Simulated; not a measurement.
ZnGeO3 from a database of computed structures, 10 atoms and 88 valence electrons in a cell of about 98 Å³, was run 7 times, each time on 4 threads of Intel(R) Xeon(R) Processor @ 2.50GHz (Skylake/Cascade Lake), on a shared host.

| run | k mesh | irreducible k | cutoff (eV) | plane waves | bands | SCF iterations | wall time | peak host memory (GiB) |
| --- | --- | --- | --- | --- | --- | --- | --- | --- |
| relaxation, PBE-D3(BJ) | 6×6×6 | 40 | 420 | 1977 | 54 | 51 | 57 s | 0.63 |
| relaxation, r2SCAN+rVV10 | 6×6×6 | 40 | 500 | 2471 | 54 | 44 | ? | ? |
| bands, PBE | 6×6×6 | 40 | 420 | 1887 | 50 | 7 | 12 s | 0.57 |
| single point, r2SCAN | 6×6×6 | 40 | 500 | 2471 | 50 | 8 | 18 s | 0.82 |
| single point, HSE06 | 4×4×4 | 14 | 420 | 1887 | 50 | 17 | ? | ? |
| single point, PBE+SOC | 6×6×6 | 40 | 420 | 1887 | 100 | 10 | ? | ? |
| single point, PBE0 | 4×4×4 | 14 | 420 | 1887 | 50 | 17 | 5 min | 2.1 |

(1) What time and memory did the runs marked ? need?

Results:

(1)
```
                     run  wall time  peak host memory (GiB)
   single point, PBE+SOC       57 s                     1.3
     single point, HSE06      5 min                     2.1
relaxation, r2SCAN+rVV10      120 s                       1
```

Only the levels marked +SOC include spin-orbit coupling.
